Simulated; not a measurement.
A run of the program:

Contents of input.yaml:

```yaml
crystal:
  lattice:
    - [-2.01653965, 2.01653965, 6.71838265]
    - [2.01653965, -2.01653965, 6.71838265]
    - [2.01653965, 2.01653965, -6.71838265]
  atoms:
    - { symbol: Ir, position: [0.0, 0.0, 0.0] }
    - { symbol: Ba, position: [0.64509312, 0.64509312, 0.0] }
    - { symbol: Ba, position: [0.35490688, 0.35490688, 0.0] }
    - { symbol: O, position: [0.0, 0.5, 0.5] }
    - { symbol: O, position: [0.84579416, 0.84579416, 0.0] }
    - { symbol: O, position: [0.15420584, 0.15420584, 0.0] }
    - { symbol: O, position: [0.5, 0.0, 0.5] }
hamiltonian:
  xc: pbesol
  pseudopotentials: { kind: paw }
kpoints:
  mp_grid: { grid: [9, 9, 9] }
scf:
  occupations: { method: fermi_dirac, width: 0.05 }
output:
  forces: true
  stress: true
  eigenvalues: true
  write_density: true
  write_potential: true
  elf: true
  volumetric_format: npy
relax:
  f_tol: 0.01
  max_steps: 40
  cell: { stress_tol: 0.05, p_target: 5.0 }
```

Potentials or basis: built-in PAW.

Run with:

```bash
$ dft run input.yaml --threads 4 --pin off --max-ram 11264MiB --backend cpu --events-out ev --progress --plain --runs-dir out
```

Hardware: 4 threads of Arm Neoverse N1, on a shared host.

Problem. Estimate the wall time of this run.

Solution. Wall time 100 s on 4 threads of Arm Neoverse N1 (shared host), peak memory 0.64 GiB. Counts: scf iterations 57, plane waves 1977, k points 75, bands 38, ion steps 8.
